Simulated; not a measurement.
**LiZn, a database entry at a rescaled volume**

```
Zn Li
1.0
     0.00000    3.11343    3.11343
     3.11343    0.00000    3.11343
     3.11343    3.11343    0.00000
Zn Li
2 2
Direct
  0.50000 0.50000 0.50000
  0.75000 0.75000 0.75000
  0.00000 0.00000 0.00000
  0.25000 0.25000 0.25000
```

The numbers come from plane-wave PAW DFT: PBE, no spin polarisation, 420 eV, 9×9×9 Γ-centred k points, fermi-dirac occupations (width 0.1 eV). Nothing was relaxed.

**Contacts.** Zn–Li at 2.70 Å: least valence density 0.08 e/Å³ and ELF 0.07 there. Zn–Zn at 2.70 Å: least valence density 0.23 e/Å³ and ELF 0.35 there. Li–Li at 2.70 Å: least valence density 0.06 e/Å³ and ELF 0.16 there. These are pseudo-fields; inside the PAW spheres they differ from the all-electron ones.
**Charges.** Bader charges in e: Li +0.82, Zn -0.82. In the mean Li gives up most and Zn takes most.
**Electronic structure.** It is a metal, with about 1.4 states/eV a cell as the mean within 0.25 eV of the Fermi level.
**Stress.** The pressure is -1.2 GPa (compression positive), so with the atoms held at these fractions the cell would first shrink.

Origin: a database entry at a rescaled volume.

Cost: the run behind this (4 atoms in its input) took 37 s on one thread (processor not recorded). The program was a development build.
